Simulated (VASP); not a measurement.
Write the native input for VASP 6.6.1 that does the following.

| Quantity | Value |
| --- | --- |
| Task | single point |
| Functional | PBE |
| Potentials or basis | VASP PAW PBE potentials, release 64 (Co) |
| Cutoff | 520 eV |
| k mesh | 9 × 9 × 9 |
| Occupations | fermi-dirac, width 0.05 eV |
| Spin | collinear spin, ferromagnetic start |
| Starting moments | [2.0, 2.0] μB |
| Further INCAR settings | ALGO = Normal; EDIFF = 1e-07; NBANDS = 20 |

The structure of Co lies in POSCAR:

```
Co
1.0
    0.0000000000     -2.8046400000      0.0000000000
   -2.8046400000      0.0000000000      0.0000000000
    0.0000000000      0.0000000000     -2.8046400000
Co
2
Direct
    0.4306918800      0.4926875000      0.6484193800
    0.0693081200      0.0073125000      0.8515806200
```

This isn't the form of Co at room conditions, which is hcp.

The cell isn't the ideal one: a zone-boundary wave of random shape, sigma 0.15 Å.

The input as run:

INCAR

```
SYSTEM = Co
  PREC = Accurate
  ENCUT = 520
  EDIFF = 1E-7
  ISMEAR = -1
  SIGMA = 0.05
  LREAL = .False.
  LASPH = .True.
  NELM = 150
  ALGO = Normal
  ISIF = 2
  LWAVE = .False.
  LCHARG = .False.
  ISPIN = 2
  MAGMOM = 2 2
  LORBIT = 11
  LMAXMIX = 4
  GGA = PE
  NBANDS = 20
```

KPOINTS

```
regular mesh
0
Gamma
  9 9 9
  0 0 0
```

Potentials or basis: VASP PAW PBE potentials, release 64 (Co).

Launch:

```bash
$ cat potpaw_PBE.64/Co/POTCAR > POTCAR
$ mpirun -np 1 vasp_std > vasp.out
```

It gave:

| Property | Result |
| --- | --- |
| Pressure | 64.3 GPa |
| Largest force | 9.113 eV/Å |
| Band gap on the k mesh | none (metal or under the smearing width) |
| Net moment | 2.41 μB per cell |
| Site moments | Co +1.18 μB |
| Valence electrons inside the program's atomic spheres | Co 8.75 |

Caveat: the pressure on the cell as given is tens of GPa; forces of over 1 eV/Å show positions far from the minimum, so gaps and moduli don't describe the material at rest.

Run time: 2.8 min on 1 thread of AMD EPYC 9R45 96-Core Processor (Zen 5), on a shared host, peak memory 0.3 GiB.
